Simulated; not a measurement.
Wanted: the native input for a run.

```yaml
Task: single point
Functional: PBE
Potentials_or_basis: built-in PAW
Cutoff: "420 eV (not typed: the program's choice for these potentials)"
k_mesh: 7 × 7 × 7
Occupations: fermi-dirac, width 0.05 eV
Spin: collinear spin, ferromagnetic start
Starting_moments: "[0.0, 0.0, 0.0, 0.0, 4.0] μB"
```

The system is MnGa4.

```
Ga Mn
1.0
    -2.77186    2.77186    2.77186
     2.77186   -2.77186    2.77186
     2.77186    2.77186   -2.77186
Ga Mn
4 1
Direct
  0.50000 0.50000 0.50000
  0.50000 0.00000 0.00000
  0.00000 0.50000 0.00000
  0.00000 0.00000 0.50000
  0.00000 0.00000 0.00000
```

The cell is a database's computed one.

The input as run:

input.yaml

```yaml
crystal:
  lattice:
    - [-2.77186439, 2.77186439, 2.77186439]
    - [2.77186439, -2.77186439, 2.77186439]
    - [2.77186439, 2.77186439, -2.77186439]
  atoms:
    - { symbol: Ga, position: [0.5, 0.5, 0.5] }
    - { symbol: Ga, position: [0.5, 0.0, 0.0] }
    - { symbol: Ga, position: [0.0, 0.5, 0.0] }
    - { symbol: Ga, position: [0.0, 0.0, 0.5] }
    - { symbol: Mn, position: [0.0, 0.0, 0.0], spin: 4.0 }
hamiltonian:
  xc: pbe
  pseudopotentials: { kind: paw }
magnetization:
  spin_polarized: true
kpoints:
  mp_grid: { grid: [7, 7, 7] }
scf:
  occupations: { method: fermi_dirac, width: 0.05 }
output:
  forces: true
  stress: true
  eigenvalues: true
```

Potentials or basis: built-in PAW.

The run is started by

```sh
$ dft run input.yaml --threads 2 --pin off --max-ram 5120MiB --backend cpu --events-out ev --progress --plain --runs-dir out
```

Results of the run:

* Pressure: 2.8 GPa
* Band gap on the k mesh: none (metal or under the smearing width)
* Net moment: 0.57 μB per cell
* Absolute moment: 0.79 μB per cell
* Site moments: Ga -0.01; Mn +0.63 μB

Caveat: the moment fell far below its start of 4 μB, so a state of higher moment may lie lower in energy.

Run time: 6.9 s on 2 threads of Arm Neoverse V2 (shared host), peak memory 0.45 GiB.
